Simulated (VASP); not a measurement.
A run of VASP 6.6.1:

Contents of INCAR:

```
SYSTEM = CaCd
  PREC = Accurate
  ENCUT = 500
  EDIFF = 1E-6
  ISMEAR = 0
  SIGMA = 0.1
  LREAL = .FALSE.
  LASPH = .TRUE.
  NELM = 60
  ALGO = Normal
  ISIF = 2
  LWAVE = .FALSE.
  LCHARG = .TRUE.
  GGA = RP
  LELF = .TRUE.
  LVHAR = .TRUE.
```

File KPOINTS:

```
Automatic mesh
0
G
  7 7 7
  0 0 0
```

Contents of POSCAR:

```
CaCd
1.0
    3.8092603100      0.0000000000      0.0000000000
    0.0000000000      3.8092603100      0.0000000000
    0.0000000000      0.0000000000      3.8092603100
Cd Ca
1 1
Cartesian
    1.9046301550      1.9046301550      1.9046301550
    0.0000000000      0.0000000000      0.0000000000
```

Potentials or basis: VASP PAW PBE potentials, release 64 (Cd, Ca_pv).

Command:

```sh
$ cat potpaw_PBE.64/Cd/POTCAR potpaw_PBE.64/Ca_pv/POTCAR > POTCAR
$ mpirun -np 1 vasp_std > vasp.out
```

Hardware: 1 thread of AMD EPYC 7R43 64-Core Processor (Zen 3), with other jobs on the host.

**Question.** Estimate the wall time of this run.

**Answer.** Run time: 13 s on 1 thread of AMD EPYC 7R43 64-Core Processor (Zen 3), with other jobs on the host, peak memory 0.13 GiB. Counts: scf iterations 13, k points 20.
